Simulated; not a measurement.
## Strain response of BaAlSi

Computed with DFT PBE, scalar-relativistic, plane waves, PAW. (420 eV cutoff, 12×12×8 k-mesh, Gaussian smearing of 0.10 eV, no spin polarisation)

Reference structure (relaxed):

```
CELL_PARAMETERS angstrom
4.31850 0.00000 0.00000
-2.15925 3.73993 0.00000
0.00000 0.00000 5.16719
ATOMIC_POSITIONS crystal
Ba 0.00000 0.00000 0.00000
Al 0.66667 0.33333 0.50000
Si 0.33333 0.66667 0.50000
```

Deformation: shear that moves c along a by the strain times its height over the a-b plane, the cell held and the atoms relaxed, all within the symmetry that the strain leaves. Energies are extrapolated to zero smearing. Stress is positive in compression, on the Cartesian axes of the cell above.

```
strain (%)  ΔE (meV/atom) a (Å) b (Å) c (Å)  σxx (GPa)  σyy (GPa)  σzz (GPa)  σyz (GPa)  σxz (GPa)  σxy (GPa)
      +0.0            0.0  4.319  4.319  5.167       0.00       0.00       0.00       0.00       0.00       0.00
      +1.5              ?  4.319  4.319  5.168          ?          ?          ?          ?          ?          ?
      +3.0            2.8  4.319  4.319  5.170       0.01       0.01       0.08       0.00      -1.06       0.00
      +4.5              ?  4.319  4.319  5.172          ?          ?          ?          ?          ?          ?
      +6.0           11.1  4.319  4.319  5.176       0.05       0.04       0.34       0.00      -2.12       0.00
      +9.0           24.9  4.319  4.319  5.188       0.11       0.10       0.76       0.00      -3.15       0.00
```

Problem. Fill in the row at +1.5 %.

Solution. ΔE 0.7 meV/atom; σxx 0.00 GPa; σyy 0.00 GPa; σzz 0.02 GPa; σyz 0.00 GPa; σxz -0.53 GPa; σxy 0.00 GPa.

Problem. Fill in the row at +4.5 %.

Solution. ΔE 6.3 meV/atom; σxx 0.03 GPa; σyy 0.02 GPa; σzz 0.19 GPa; σyz 0.00 GPa; σxz -1.59 GPa; σxy 0.00 GPa.

Wall times with 3 atoms in the input, where recorded: PBE single point, 14 s; PBE relaxation (5 runs), 86 to 95 s each. They ran on one thread (processor not recorded). This isn't a like-for-like benchmark. The program was a development build.
